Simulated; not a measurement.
## Ni: checking an input

System: Ni, a measured crystal structure (space group Fm-3m); the cell holds 1 atom. Source: COD entry 9012963, which need not be the ambient phase.

Theory: DFT, r2SCAN, PAW, plane waves, scalar-relativistic.

```yaml
crystal:
  lattice:
    - [0.0, 1.7585, 1.7585]
    - [1.7585, 0.0, 1.7585]
    - [1.7585, 1.7585, 0.0]
  atoms:
    - { symbol: Ni, position: [0.0, 0.0, 0.0], spin: 2.0 }
magnetization:
  spin_polarized: true
hamiltonian:
  xc: r2scan
  pseudopotentials: { kind: paw }
basis:
  ecutwfc: 500
kpoints:
  mp_grid: { grid: [13, 13, 13] }
scf:
  occupations: { method: fermi_dirac, width: 0.05 }
  lower_state_search: "off"
  mixing: { betta: 0.3 }
output:
  forces: true
  stress: true
```

r2SCAN tends to overstate moments and magnetic energies in itinerant metals. With one magnetic atom in the cell its copies can only be parallel; orders in a larger cell may lie lower. Only one magnetic start was run, with no search, so the state need not be the lowest.

Command:
```sh
dft run input.yaml --threads 2 --pin off --max-ram 5120MiB --backend cpu --events-out ev --progress --plain --runs-dir out
```

Machine: 2 threads of Arm Neoverse V2, with other jobs on the host.

**Question.** Does the program run this input?

**Answer.** No, it refuses it: YAML parse error: error: line 20 column 13: unknown field `betta`, expected one of algorithm, preconditioner, beta, beta_mag, beta_mag_transverse, tau, ndim, q_tf, eps_inf, rho_ref, vacuum_switching, restart, globalisation, spin_hold, negative_modes [...]

**Question.** What has to change?

**Answer.** The fault: misspelt key scf.mixing.betta. The key is scf.mixing.beta. Without it the same cell converges in 16 iterations, spin-polarised, site moments Ni1 0.82 μB, total 0.75 μB per cell, no gap on the k-mesh.
